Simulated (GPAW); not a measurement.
TiSi in GPAW: convergence with k mesh

Input of the first run (k mesh 2 × 2 × 2); the others differ in this setting and in those tied to it:

The input run.py:

```python
from ase import Atoms
from ase.dft.bandgap import bandgap
from ase.io import write
from ase.units import GPa
from gpaw import GPAW, PW

atoms = Atoms(['Ti', 'Si'],
              cell=[[1.816178, -2.117624, 0.0],
                    [1.816178, 2.117624, 0.0],
                    [0.0, 0.0, 3.803934]],
              scaled_positions=[[0.5, 0.5, 0.0],
                                [0.0, 0.0, 0.5]],
              pbc=True)

calc = GPAW(mode=PW(600),
            xc='PBE',
            kpts={'size': (2, 2, 2), 'gamma': True},
            occupations={'name': 'fermi-dirac', 'width': 0.05},
            nbands=18,
            convergence={'density': 1e-05, 'energy': 1e-05},
            maxiter=100,
            txt='gpaw.txt')
atoms.calc = calc
energy = atoms.get_potential_energy()
forces = atoms.get_forces()
stress = atoms.get_stress()
calc.write('gs.gpw')
write('result.traj', atoms)
print(f'Energy: {energy:.6f} eV')
print('Forces (eV/A):')
print(forces.round(4))
print('Stress (GPa):', (stress / GPa).round(3))
print('Fermi level:', round(calc.get_fermi_level(), 4), 'eV')
print(f'Gap: {bandgap(calc)[0]:.4f} eV, direct: {bandgap(calc, direct=True)[0]:.4f} eV')
```

Potentials or basis: GPAW PAW data sets (gpaw-data 1.2.1), pw.

Run with:

```sh
$ OMP_NUM_THREADS=1 python run.py
```

The cell comes from a database or a generator and needn't be the stable form of this composition.

Hardware: 1 thread of Arm Neoverse V1, on a shared host.

```tsv
k mesh	energy less the tightest run, at zero smearing (meV/atom)	pressure (GPa)	SCF cycles	CPU time (s)	peak memory (GiB)
2 × 2 × 2	-718.89	-2.43	10	3.8	0.12
3 × 3 × 2	-111.17	-2.39	9	4.2	0.13
4 × 4 × 3	20.30	-0.72	10	6.1	0.13
5 × 5 × 4	33.39	0.27	10	9.8	0.13
6 × 6 × 5	7.13	0.24	10	13	0.14
7 × 7 × 5	-2.55	-0.01	10	16	0.15
9 × 9 × 6	3.54	0.30	10	30	0.17
11 × 11 × 8	-3.08	0.15	10	50	0.21
13 × 13 × 9	0.00	0.13	10	63	0.25
```

Against the tightest run, the pressure stays within 0.1 GPa from 11 × 11 × 8 on. Not settled before the last step: the energy (to 1 meV/atom). Meshes of other sizes hit other points, so gaps and Fermi surfaces needn't settle smoothly. The tightest run that finished is the yardstick and may itself not be fully converged.
